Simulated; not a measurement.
AlP: input, output and frames of a trajectory

All numbers below come from DFT PBE, scalar-relativistic, plane waves, PAW. Cutoff 420 eV, shifted (0.5, 0.5, 0.5 steps) 2×2×2 k-points, Fermi–Dirac smearing of 0.039 eV. The mesh is coarse. No spin polarisation.

16 atoms, starting at 1.01 times the perfect crystal's volume (space group F-43m, the cell as given, not relaxed at this level); Langevin thermostat at 450 K (friction 0.02 fs⁻¹), fixed cell; 30 steps of 12 fs. The run is short and not equilibrated. The time step is too long for these atoms, so the motion is inaccurate.

Self-consistency was reached.

Command:
```bash
dft run input.yaml --threads 4 --pin off --max-ram 5120MiB --backend cpu --events-out ev --progress --plain --runs-dir out
```

Input:
```yaml
crystal:
  lattice:
    - [-5.4691097676, 5.4691097676, 0.0]
    - [-5.4691097676, 0.0, 5.4691097676]
    - [0.0, 5.4691097676, 5.4691097676]
  atoms:
    - { symbol: Al, position: [0.0, 0.0, 0.0] }
    - { symbol: Al, position: [0.5, 0.0, 0.0] }
    - { symbol: Al, position: [0.0, 0.5, 0.0] }
    - { symbol: Al, position: [0.0, 0.0, 0.5] }
    - { symbol: Al, position: [0.5, 0.5, 0.0] }
    - { symbol: Al, position: [0.5, 0.0, 0.5] }
    - { symbol: Al, position: [0.0, 0.5, 0.5] }
    - { symbol: Al, position: [0.5, 0.5, 0.5] }
    - { symbol: P, position: [0.625, 0.625, 0.125] }
    - { symbol: P, position: [0.125, 0.625, 0.125] }
    - { symbol: P, position: [0.625, 0.125, 0.125] }
    - { symbol: P, position: [0.625, 0.625, 0.625] }
    - { symbol: P, position: [0.125, 0.125, 0.125] }
    - { symbol: P, position: [0.125, 0.625, 0.625] }
    - { symbol: P, position: [0.625, 0.125, 0.625] }
    - { symbol: P, position: [0.125, 0.125, 0.625] }
basis:
  ecutwfc: 420
kpoints:
  mp_grid: { grid: [2, 2, 2], shift: [0.5, 0.5, 0.5] }
hamiltonian:
  xc: pbe
scf:
  occupations: { method: fermi_dirac, width: 0.0388 }
  lower_state_search: "off"
  convergence: { dr2_threshold: 1.0e-07 }
output:
  forces: true
  stress: true
md:
  timestep: 12.0
  n_steps: 30
  ensemble: nvt_langevin
  temperature: 450.0
  initial_velocities: maxwell_boltzmann
  seed: 69140
  friction: 0.02
```

Output (its end):
```
...
md step    30: t =   360.00 fs T =   445.7 K  F+E_penalty+E_count = -10354.87795207 eV  E_kin = 0.921695 eV  P_inst = 2.1684 GPa (7 SCF iters)
SCF converged after 7 iterations
Free energy (F): -10354.877952 eV
Harris-Foulkes:  -10354.877952 eV  (|F-HF|=1.05e-8)
Internal energy: -10354.877952 eV  (E = F + TS)
E sigma→0 (E₀):  -10354.877952 eV
Fermi energy:    5.883324 eV
--- Per-component energies (eV) ---
  E_band       = 37.019139
  E_kinetic    = 749.701033
  E_local      = -660.642776  (includes V_loc(G=0)·N_el)
  E_nonlocal   = 357.032621
  E_hartree    = 200.906096
  E_xc         = -811.931630
  E_vxc        = -719.988617  (∫ρ·V_xc dr)
  E_paw        = -8295.262762  (= ΣΔE_a)
  E_vpaw       = -90.895662  (= ΣTr[D̂ρ^β])
  E_aug_tail   = 0.000007  (compensation charges beyond the density's cutoff)
  E_ewald      = -1894.680540
  E_smearing   = -0.000000  (= −TS)
  E_closure    = -0.000000  (closes the sum)
  Σ components = -10354.877952   (vs F -10354.877952, Δ=0.00e0)
--- Forces (eV/Å), atoms counted from 1 ---
  atom   1  Al    -0.19254574    -0.44942908     0.12531219
  atom   2  Al     1.18835947    -0.86245437     0.50468685
  atom   3  Al    -0.10385191     0.75850645     0.12693087
  atom   4  Al    -0.43687562     0.56055451    -0.55878150
  atom   5  Al    -0.33308329    -0.46644484    -0.40680039
  atom   6  Al     0.41140635     0.12247586    -0.26764313
  atom   7  Al     0.46633398    -0.59672772    -0.88871929
  atom   8  Al    -0.46314573     0.10363120     0.63525656
  atom   9  P      0.03952645    -0.30184170    -0.05266445
  atom  10  P      0.58622832     0.02737394    -0.05013388
  atom  11  P     -0.95241749    -0.18395675    -0.06209119
  atom  12  P      0.90390012     0.69776139    -0.35964995
  atom  13  P     -0.45576670     0.45669898    -0.68490191
  atom  14  P     -0.82703388     0.48991066     0.20691047
  atom  15  P     -0.36533006    -0.21147175     1.14448801
  atom  16  P      0.53430884    -0.14454979     0.58780768
  max |Σ_I F_I| component: 3.70e-5 eV/Å
--- Stress (GPa, compression-positive) ---
        1.904774       0.072184       0.501276
        0.072184       1.880300      -0.216442
        0.501273      -0.216440       1.817409
  P = ⅓ Tr σ = 1.8675 GPa (18.675 kbar)
--- MD trajectory: 30 steps, t = 0.0 → 360.0 fs ---
  final state: T = 445.7 K   F+E_penalty+E_count = -10354.87795207 eV   E_kin = 0.921695 eV
```

Frames along the run (Å, eV/Å; dE is the potential energy from the first frame):

```xyz
16
Lattice="-5.469 5.469 0.000 -5.469 0.000 5.469 0.000 5.469 5.469" Properties=species:S:1:pos:R:3:forces:R:3 pbc="T T T" time_fs=0.00 dE_eV=0.0000 T_K=422
Al    0.000    0.000    0.000    0.009   -0.009   -0.009
Al   -2.735    2.735    0.000    0.009   -0.009   -0.009
Al   -2.735    0.000    2.735    0.009   -0.009   -0.009
Al    0.000    2.735    2.735    0.009   -0.009   -0.009
Al   -5.469    2.735    2.735    0.009   -0.009   -0.009
Al   -2.735    5.469    2.735    0.009   -0.009   -0.009
Al   -2.735    2.735    5.469    0.009   -0.009   -0.009
Al   -5.469    5.469    5.469    0.009   -0.009   -0.009
P    -6.836    4.102    4.102   -0.009    0.009    0.009
P    -4.102    1.367    4.102   -0.009    0.009    0.009
P    -4.102    4.102    1.367   -0.009    0.009    0.009
P    -6.836    6.836    6.836   -0.009    0.009    0.009
P    -1.367    1.367    1.367   -0.009    0.009    0.009
P    -4.102    4.102    6.836   -0.009    0.009    0.009
P    -4.102    6.836    4.102   -0.009    0.009    0.009
P    -1.367    4.102    4.102   -0.009    0.009    0.009
16
Lattice="-5.469 5.469 0.000 -5.469 0.000 5.469 0.000 5.469 5.469" Properties=species:S:1:pos:R:3:forces:R:3 pbc="T T T" time_fs=24.00 dE_eV=0.4962 T_K=267
Al   -0.020    0.078   -0.127   -0.327   -0.445    0.492
Al   -2.684    2.680    0.014   -0.049   -0.173    0.476
Al   -2.737    0.046    2.811    0.121   -0.266   -0.603
Al    0.055    2.773    2.883   -0.149    0.045   -0.970
Al   -5.452    2.776    2.730    0.293    0.464   -0.748
Al   -2.797    5.497    2.716    0.510   -0.576   -0.327
Al   -2.678    2.692    5.540   -0.439    0.533    0.112
Al   -5.479    5.438    5.444    0.172   -0.208    0.675
P    -6.829    4.066    4.136   -0.256    0.185   -0.418
P    -4.079    1.495    4.143   -0.138   -0.552   -0.677
P    -4.069    4.209    1.222   -0.459   -0.877    0.475
P    -6.838    6.833    6.844    0.767   -0.405    0.534
P    -1.234    1.379    1.457   -0.846   -0.106   -0.318
P    -4.088    4.047    6.851    0.054    0.844    0.445
P    -4.113    6.780    4.095    0.377    0.374    0.861
P    -1.458    4.033    4.102    0.369    1.164   -0.010
16
Lattice="-5.469 5.469 0.000 -5.469 0.000 5.469 0.000 5.469 5.469" Properties=species:S:1:pos:R:3:forces:R:3 pbc="T T T" time_fs=60.00 dE_eV=0.8357 T_K=279
Al   -0.012    0.047   -0.197    0.202    1.071    0.230
Al   -2.659    2.677    0.153   -0.573   -0.504   -0.516
Al   -2.599    0.082    2.737    0.116   -0.034    0.457
Al    0.186    2.757    2.880   -0.413   -0.190    0.571
Al   -5.407    3.005    2.657   -0.253   -1.683    0.755
Al   -2.670    5.481    2.724   -1.176    0.095   -0.716
Al   -2.695    2.772    5.603   -0.020   -0.643   -0.781
Al   -5.503    5.325    5.606    0.294    0.461   -0.529
P    -6.860    4.034    4.177   -0.022    0.497   -0.209
P    -4.037    1.448    3.986   -0.039    0.753    0.554
P    -4.186    4.193    1.181    1.509    0.315    0.427
P    -6.741    6.814    6.927   -0.074    0.901   -0.329
P    -1.143    1.426    1.462   -0.291   -0.256   -0.511
P    -4.015    4.140    6.979    0.139   -0.104   -0.220
P    -4.058    6.651    4.203    0.034    0.861    0.478
P    -1.431    4.176    4.083    0.567   -1.540    0.342
16
Lattice="-5.469 5.469 0.000 -5.469 0.000 5.469 0.000 5.469 5.469" Properties=species:S:1:pos:R:3:forces:R:3 pbc="T T T" time_fs=84.00 dE_eV=0.8376 T_K=242
Al    0.021    0.084   -0.142    0.588   -0.061   -0.584
Al   -2.691    2.598    0.176   -0.044    0.556    0.300
Al   -2.460    0.156    2.783   -0.532   -0.823   -0.001
Al    0.242    2.719    2.948   -0.170    0.742   -0.464
Al   -5.443    2.888    2.779    0.286   -0.143   -0.908
Al   -2.665    5.487    2.697   -0.620    0.164    0.185
Al   -2.747    2.679    5.469    0.793    1.362    1.043
Al   -5.488    5.345    5.563    0.074   -0.283    0.531
P    -6.919    3.990    4.203    0.535    0.712    0.053
P    -3.966    1.490    4.006   -0.942   -0.596   -0.235
P    -4.111    4.248    1.219    0.483   -0.894    1.195
P    -6.767    6.866    6.862    0.009    0.227    0.045
P    -1.053    1.377    1.409   -0.438    0.913    0.477
P    -3.915    4.210    7.000   -0.405   -0.774   -0.415
P    -4.060    6.726    4.356    0.366   -0.322   -1.164
P    -1.353    4.144    4.097    0.018   -0.780   -0.057
16
Lattice="-5.469 5.469 0.000 -5.469 0.000 5.469 0.000 5.469 5.469" Properties=species:S:1:pos:R:3:forces:R:3 pbc="T T T" time_fs=108.00 dE_eV=0.8782 T_K=352
Al    0.207    0.125   -0.141   -1.208   -0.907    0.592
Al   -2.757    2.565    0.232    0.897    0.437   -0.351
Al   -2.450    0.063    2.794   -0.434   -0.234    0.169
Al    0.277    2.777    2.957   -0.767   -0.056   -0.889
Al   -5.427    2.827    2.770   -0.328    0.192   -0.387
Al   -2.749    5.503    2.722    0.892   -0.237    0.457
Al   -2.665    2.785    5.473   -0.554   -0.348    0.825
Al   -5.441    5.307    5.603   -0.540    0.655   -0.146
P    -6.905    3.945    4.241    0.656    0.666    0.082
P    -3.995    1.473    3.979    0.773   -0.052    0.322
P    -4.034    4.119    1.311   -0.667    0.693    0.569
P    -6.782    6.916    6.885   -0.117   -0.777   -0.142
P    -1.149    1.422    1.434    1.011   -0.197    0.184
P    -3.944    4.199    6.994    0.211   -0.647   -0.257
P    -4.027    6.776    4.298   -0.370   -1.144   -0.429
P    -1.310    4.001    4.142    0.544    1.956   -0.599
16
Lattice="-5.469 5.469 0.000 -5.469 0.000 5.469 0.000 5.469 5.469" Properties=species:S:1:pos:R:3:forces:R:3 pbc="T T T" time_fs=144.00 dE_eV=1.1249 T_K=417
Al    0.304    0.017   -0.092   -0.600    1.254    0.458
Al   -2.649    2.636    0.074   -0.517   -0.316    0.823
Al   -2.432   -0.091    2.914   -0.442    0.662   -0.692
Al    0.143    2.682    2.793    0.591    0.717    1.077
Al   -5.413    2.746    2.650   -0.173    0.021    1.530
Al   -2.633    5.427    2.873   -1.241   -0.052   -0.562
Al   -2.624    2.794    5.574    0.199    0.356   -1.065
Al   -5.465    5.485    5.705    0.843   -0.301    0.287
P    -6.718    4.061    4.414    0.359   -0.579   -1.487
P    -3.868    1.479    4.013   -0.137   -0.237    0.284
P    -4.081    4.134    1.426    1.140   -0.259   -0.375
P    -6.895    6.824    6.983    0.485    0.496   -0.463
P    -1.129    1.421    1.496   -0.966   -1.659   -1.357
P    -3.943    4.074    6.982    0.094    0.773    0.200
P    -4.068    6.661    4.226    0.031    1.070    0.231
P    -1.175    4.265    4.083    0.335   -1.947    1.111
16
Lattice="-5.469 5.469 0.000 -5.469 0.000 5.469 0.000 5.469 5.469" Properties=species:S:1:pos:R:3:forces:R:3 pbc="T T T" time_fs=168.00 dE_eV=0.9617 T_K=406
Al    0.221    0.193   -0.037    0.435   -0.766    0.686
Al   -2.666    2.726    0.092    0.731   -0.400    0.466
Al   -2.435   -0.043    2.917   -0.082   -1.445   -0.339
Al    0.114    2.667    2.839    0.351   -0.020   -0.698
Al   -5.364    2.744    2.819   -0.456   -0.367   -0.905
Al   -2.768    5.338    2.952    0.561    0.934   -0.751
Al   -2.575    2.854    5.388    0.522   -0.139    0.571
Al   -5.376    5.562    5.737    0.355   -0.768    0.487
P    -6.566    4.008    4.383   -0.416    0.660   -0.545
P    -3.854    1.390    4.017   -0.076    0.698    0.420
P    -3.972    4.118    1.418   -0.984   -0.069   -0.129
P    -6.949    6.805    6.959    0.668    0.752    0.157
P    -1.212    1.248    1.442   -0.172    1.126   -0.126
P    -3.873    4.001    7.000   -0.273    0.943   -0.242
P    -4.022    6.818    4.261   -0.305   -0.120    0.144
P    -1.047    4.278    4.051   -0.858   -1.018    0.805
16
Lattice="-5.469 5.469 0.000 -5.469 0.000 5.469 0.000 5.469 5.469" Properties=species:S:1:pos:R:3:forces:R:3 pbc="T T T" time_fs=192.00 dE_eV=0.8626 T_K=553
Al    0.191    0.171    0.071    0.257   -0.326   -0.737
Al   -2.627    2.744    0.184    0.265    0.096   -0.640
Al   -2.535   -0.176    2.873    0.571    0.318    0.596
Al    0.162    2.630    2.794   -0.031   -0.339   -0.096
Al   -5.348    2.665    2.822   -0.512    0.804   -0.283
Al   -2.749    5.374    2.873    0.804    1.106   -0.152
Al   -2.489    2.931    5.297   -0.682   -1.353    1.198
Al   -5.292    5.480    5.867   -0.433    0.333   -0.647
P    -6.591    4.095    4.349    0.031   -0.271    0.066
P    -3.855    1.392    4.047    0.008    0.001    0.624
P    -4.053    4.163    1.393   -0.083   -0.672    0.585
P    -6.880    6.976    6.929    0.299   -0.943    0.222
P    -1.317    1.224    1.424    0.362    1.040    0.704
P    -3.808    3.990    6.984   -0.976   -0.281   -0.583
P    -3.997    6.817    4.314   -0.141   -0.281   -0.035
P    -1.075    4.173    4.109    0.261    0.766   -0.821
16
Lattice="-5.469 5.469 0.000 -5.469 0.000 5.469 0.000 5.469 5.469" Properties=species:S:1:pos:R:3:forces:R:3 pbc="T T T" time_fs=216.00 dE_eV=0.7437 T_K=533
Al    0.146    0.020    0.046   -0.486    0.889   -1.012
Al   -2.628    2.741    0.211   -0.225    0.475   -0.650
Al   -2.565   -0.172    2.924   -0.036    0.707   -0.930
Al    0.214    2.500    2.768   -0.185    1.087    0.543
Al   -5.365    2.769    2.818    0.279    0.325    1.067
Al   -2.629    5.552    2.795   -0.370   -0.462    0.179
Al   -2.516    2.836    5.443    0.084   -0.297   -0.778
Al   -5.321    5.507    5.901    0.040   -0.415   -1.504
P    -6.690    4.136    4.343    0.752   -0.483    0.538
P    -3.869    1.366    4.100   -0.592    0.282    0.436
P    -4.129    4.162    1.405    1.440   -0.261    0.998
P    -6.747    6.984    6.957   -0.441   -0.395    0.002
P    -1.262    1.351    1.437   -0.137   -1.117    0.359
P    -3.892    3.954    6.917   -0.197    0.385    0.738
P    -3.980    6.796    4.330    0.087   -0.309    0.090
P    -1.140    4.159    4.028   -0.014   -0.410   -0.073
16
Lattice="-5.469 5.469 0.000 -5.469 0.000 5.469 0.000 5.469 5.469" Properties=species:S:1:pos:R:3:forces:R:3 pbc="T T T" time_fs=252.00 dE_eV=0.8902 T_K=436
Al    0.010    0.062   -0.129    0.515   -1.081    0.857
Al   -2.635    2.714    0.134    0.227    0.009    0.938
Al   -2.587   -0.005    2.787   -0.658   -0.842    0.889
Al    0.268    2.614    2.881   -0.441   -1.041   -0.358
Al   -5.278    2.920    2.998    0.780    0.356   -0.612
Al   -2.550    5.575    2.835   -0.431   -0.891   -0.384
Al   -2.530    2.675    5.504    0.294    0.880    1.137
Al   -5.402    5.504    5.732    0.078   -0.258    0.324
P    -6.722    4.103    4.355   -0.346    0.918   -0.410
P    -3.947    1.427    4.235    0.127   -0.547   -0.855
P    -3.977    4.205    1.395   -0.257    0.311    0.296
P    -6.596    7.016    7.158   -0.541   -0.335   -1.230
P    -1.231    1.228    1.465    0.435    1.268   -0.324
P    -4.032    4.006    6.998    1.217    0.575   -0.863
P    -3.930    6.735    4.352   -0.303    0.009   -0.449
P    -1.192    3.977    3.981   -0.695    0.669    1.045
16
Lattice="-5.469 5.469 0.000 -5.469 0.000 5.469 0.000 5.469 5.469" Properties=species:S:1:pos:R:3:forces:R:3 pbc="T T T" time_fs=276.00 dE_eV=0.9395 T_K=345
Al   -0.008   -0.071   -0.103    0.705    1.054    0.645
Al   -2.559    2.682    0.177   -0.702    0.440    0.029
Al   -2.681   -0.039    2.763    0.309    0.801    1.025
Al    0.212    2.610    2.798   -0.178    0.171    0.820
Al   -5.175    2.920    3.012   -0.969    1.068   -0.496
Al   -2.602    5.430    2.783    0.678    0.943    0.493
Al   -2.514    2.637    5.688   -0.373    0.289   -0.387
Al   -5.382    5.442    5.679    0.045    0.928    0.181
P    -6.837    4.256    4.323    0.586   -0.972   -0.283
P    -3.946    1.448    4.215    0.218   -1.110    0.421
P    -4.027    4.335    1.424    0.042   -1.764   -0.490
P    -6.594    7.034    7.159    0.209   -1.431   -0.191
P    -1.212    1.264    1.505    0.020    0.252   -0.657
P    -3.935    4.061    6.947   -0.747   -0.579   -0.388
P    -3.922    6.717    4.260   -0.196    0.541    0.196
P    -1.331    3.996    4.174    0.353   -0.631   -0.917
16
Lattice="-5.469 5.469 0.000 -5.469 0.000 5.469 0.000 5.469 5.469" Properties=species:S:1:pos:R:3:forces:R:3 pbc="T T T" time_fs=300.00 dE_eV=0.9257 T_K=275
Al    0.075   -0.026   -0.051   -0.500    0.457    0.167
Al   -2.607    2.812    0.288    0.176   -1.048   -1.595
Al   -2.768    0.041    2.859    1.291   -0.252   -0.852
Al    0.178    2.678    2.797    0.055   -0.170    0.902
Al   -5.302    3.040    2.964   -0.708   -1.084    0.618
Al   -2.572    5.391    2.751   -0.175    0.423    0.681
Al   -2.516    2.637    5.738   -0.167   -0.480   -0.952
Al   -5.331    5.502    5.729    0.285    0.143   -1.281
P    -6.830    4.317    4.311    0.297   -0.815    0.311
P    -3.976    1.385    4.161   -0.615    1.355    1.152
P    -4.065    4.168    1.408    0.225    0.488    0.059
P    -6.555    6.859    7.120   -0.354    0.528    0.303
P    -1.223    1.340    1.487   -0.217   -0.286   -0.172
P    -3.925    4.061    6.891   -0.417   -0.149    0.708
P    -3.912    6.704    4.206   -0.033    1.077    0.413
P    -1.350    3.999    4.210    0.857   -0.188   -0.463
16
Lattice="-5.469 5.469 0.000 -5.469 0.000 5.469 0.000 5.469 5.469" Properties=species:S:1:pos:R:3:forces:R:3 pbc="T T T" time_fs=336.00 dE_eV=1.0306 T_K=381
Al   -0.047    0.125    0.051    1.470   -0.641   -0.164
Al   -2.597    2.778    0.048    0.107    1.032    1.820
Al   -2.612    0.013    2.834   -1.081    0.279    0.726
Al    0.195    2.694    2.920   -0.858    0.272   -1.174
Al   -5.507    2.854    2.892    1.831    1.148    0.707
Al   -2.603    5.476    2.904    0.641   -1.065   -0.956
Al   -2.563    2.656    5.750    0.498    0.051   -0.619
Al   -5.149    5.543    5.568   -0.611    0.217    0.183
P    -6.737    4.265    4.340    0.279    0.109   -0.503
P    -3.997    1.577    4.262   -0.331   -1.249   -0.398
P    -4.035    4.190    1.468   -0.237    0.037   -0.225
P    -6.536    6.835    7.095   -1.161   -1.113   -1.151
P    -1.336    1.359    1.490    0.479    0.973    0.195
P    -3.979    4.062    6.921    0.277    0.239    0.853
P    -3.809    6.936    4.170   -0.907   -0.855    0.247
P    -1.235    3.989    4.215   -0.396    0.567    0.457
16
Lattice="-5.469 5.469 0.000 -5.469 0.000 5.469 0.000 5.469 5.469" Properties=species:S:1:pos:R:3:forces:R:3 pbc="T T T" time_fs=360.00 dE_eV=0.6303 T_K=446
Al    0.051    0.166    0.119   -0.193   -0.449    0.125
Al   -2.708    2.967    0.049    1.188   -0.862    0.505
Al   -2.599   -0.014    2.891   -0.104    0.759    0.127
Al    0.113    2.750    2.900   -0.437    0.561   -0.559
Al   -5.304    2.860    2.890   -0.333   -0.466   -0.407
Al   -2.546    5.416    2.873    0.411    0.122   -0.268
Al   -2.612    2.717    5.759    0.466   -0.597   -0.889
Al   -5.114    5.598    5.501   -0.463    0.104    0.635
P    -6.625    4.258    4.274    0.040   -0.302   -0.053
P    -4.008    1.441    4.248    0.586    0.027   -0.050
P    -3.969    4.259    1.474   -0.952   -0.184   -0.062
P    -6.654    6.768    7.017    0.904    0.698   -0.360
P    -1.310    1.447    1.555   -0.456    0.457   -0.685
P    -3.922    4.112    6.986   -0.827    0.490    0.207
P    -3.806    6.966    4.039   -0.365   -0.211    1.144
P    -1.291    4.090    4.285    0.534   -0.145    0.588
```

Wall times with 16 atoms in the input: PBE single point, 1 s; PBE dynamics run, 27 s. They ran on 4 threads (processor not recorded). This isn't a like-for-like benchmark. The program was a development build.
